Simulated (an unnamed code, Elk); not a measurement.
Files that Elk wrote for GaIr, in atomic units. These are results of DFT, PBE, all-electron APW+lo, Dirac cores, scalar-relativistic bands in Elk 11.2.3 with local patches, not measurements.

```xyz
2
Lattice="3.0040 0.0000 0.0000 0.0000 3.0040 0.0000 0.0000 0.0000 3.0040" Properties=species:S:1:pos:R:3 pbc="T T T"
Ga    0.0000    0.0000    0.0000
Ir    1.5020    1.5020    1.5020
```

The geometry is COD entry 1523837, unchecked; take it as a test cell.

Settings: a Γ-centred 11×11×11 k mesh, Fermi–Dirac smearing of 0.0544 eV, R·Kmax = 8 on the mean sphere radius, lmax = 10, no spin polarisation; the unnamed code's LAPW agrees with Elk's plain run of this crystal in finding no gap (where the two part, Elk's levels and gaps are left out).

EVALCORE.OUT

```
Species :    1 (Ga), atom :    1
 n =  1, l =  0, k =  1 :   -375.2035452    
 n =  2, l =  0, k =  1 :   -45.73754950    
 n =  2, l =  1, k =  1 :   -40.41410675    
 n =  2, l =  1, k =  2 :   -39.39784606    
 n =  3, l =  0, k =  1 :   -4.812386354    
 n =  3, l =  1, k =  1 :   -3.092364573    
 n =  3, l =  1, k =  2 :   -2.959224962    
Species :    2 (Ir), atom :    1
 n =  1, l =  0, k =  1 :   -2793.093873    
 n =  2, l =  0, k =  1 :   -487.6860813    
 n =  2, l =  1, k =  1 :   -467.0770172    
 n =  2, l =  1, k =  2 :   -407.2542467    
 n =  3, l =  0, k =  1 :   -113.5433460    
 n =  3, l =  1, k =  1 :   -104.3246906    
 n =  3, l =  1, k =  2 :   -91.22476498    
 n =  3, l =  2, k =  2 :   -75.86083706    
 n =  3, l =  2, k =  3 :   -73.03040845    
 n =  4, l =  0, k =  1 :   -23.68957361    
 n =  4, l =  1, k =  1 :   -19.80147901    
 n =  4, l =  1, k =  2 :   -16.70311275    
 n =  4, l =  2, k =  2 :   -10.33728852    
 n =  4, l =  2, k =  3 :   -9.762170340    
 n =  5, l =  0, k =  1 :   -2.912131707
```

LINENGY.OUT

```
Species : 1 (Ga), atom : 1
 APW functions :
  l = 0, energy derivative = 0 :   0.1500000000    
  l = 1, energy derivative = 0 :   0.1500000000    
  l = 2, energy derivative = 0 :   0.1500000000    
  l = 3, energy derivative = 0 :   0.1500000000    
  l = 4, energy derivative = 0 :   0.1500000000    
  l = 5, energy derivative = 0 :   0.1500000000    
  l = 6, energy derivative = 0 :   0.1500000000    
  l = 7, energy derivative = 0 :   0.1500000000    
  l = 8, energy derivative = 0 :   0.1500000000    
  l = 9, energy derivative = 0 :   0.1500000000    
  l = 10, energy derivative = 0 :   0.1500000000    
 local-orbital functions :
  l.o. = 1, l = 0, energy derivative = 0 :   0.1500000000    
  l.o. = 1, l = 0, energy derivative = 1 :   0.1500000000    
  l.o. = 2, l = 1, energy derivative = 0 :   0.1500000000    
  l.o. = 2, l = 1, energy derivative = 1 :   0.1500000000    
  l.o. = 3, l = 2, energy derivative = 0 :   0.1500000000    
  l.o. = 3, l = 2, energy derivative = 1 :   0.1500000000    
  l.o. = 4, l = 2, energy derivative = 0 :   0.1500000000    
  l.o. = 4, l = 2, energy derivative = 0 :  -0.6878641234E-01
  l.o. = 5, l = 2, energy derivative = 0 :   0.1500000000    
  l.o. = 5, l = 2, energy derivative = 1 :   0.1500000000    
  l.o. = 5, l = 2, energy derivative = 2 :   0.1500000000    
Species : 2 (Ir), atom : 1
 APW functions :
  l = 0, energy derivative = 0 :   0.1500000000    
  l = 1, energy derivative = 0 :   0.1500000000    
  l = 2, energy derivative = 0 :   0.1500000000    
  l = 3, energy derivative = 0 :   0.1500000000    
  l = 4, energy derivative = 0 :   0.1500000000    
  l = 5, energy derivative = 0 :   0.1500000000    
  l = 6, energy derivative = 0 :   0.1500000000    
  l = 7, energy derivative = 0 :   0.1500000000    
  l = 8, energy derivative = 0 :   0.1500000000    
  l = 9, energy derivative = 0 :   0.1500000000    
  l = 10, energy derivative = 0 :   0.1500000000    
 local-orbital functions :
  l.o. = 1, l = 0, energy derivative = 0 :   0.1500000000    
  l.o. = 1, l = 0, energy derivative = 1 :   0.1500000000    
  l.o. = 2, l = 1, energy derivative = 0 :   0.1500000000    
  l.o. = 2, l = 1, energy derivative = 1 :   0.1500000000    
  l.o. = 3, l = 2, energy derivative = 0 :   0.1500000000    
  l.o. = 3, l = 2, energy derivative = 1 :   0.1500000000    
  l.o. = 4, l = 3, energy derivative = 0 :   0.1500000000    
  l.o. = 4, l = 3, energy derivative = 1 :   0.1500000000    
  l.o. = 5, l = 3, energy derivative = 0 :   0.1500000000    
  l.o. = 5, l = 3, energy derivative = 0 :   -1.600579751    
  l.o. = 6, l = 1, energy derivative = 0 :   0.1500000000    
  l.o. = 6, l = 1, energy derivative = 0 :   -1.326177256    
  l.o. = 7, l = 2, energy derivative = 0 :   0.1500000000    
  l.o. = 7, l = 2, energy derivative = 0 :   0.4844206011    
  l.o. = 8, l = 3, energy derivative = 0 :   0.1500000000    
  l.o. = 8, l = 3, energy derivative = 1 :   0.1500000000    
  l.o. = 8, l = 3, energy derivative = 2 :   0.1500000000
```

(1) The reference level, the Fermi level, lies at 0.49236 Ha. How far below it, in eV, is the 3p3/2 level of the first atom?

Answers

(1) 93.92 eV.

Wall time with 2 atoms in the input: unnamed code, 37 s, on one thread (processor not recorded). Time covers all that its run computed. The unnamed code was a development build.
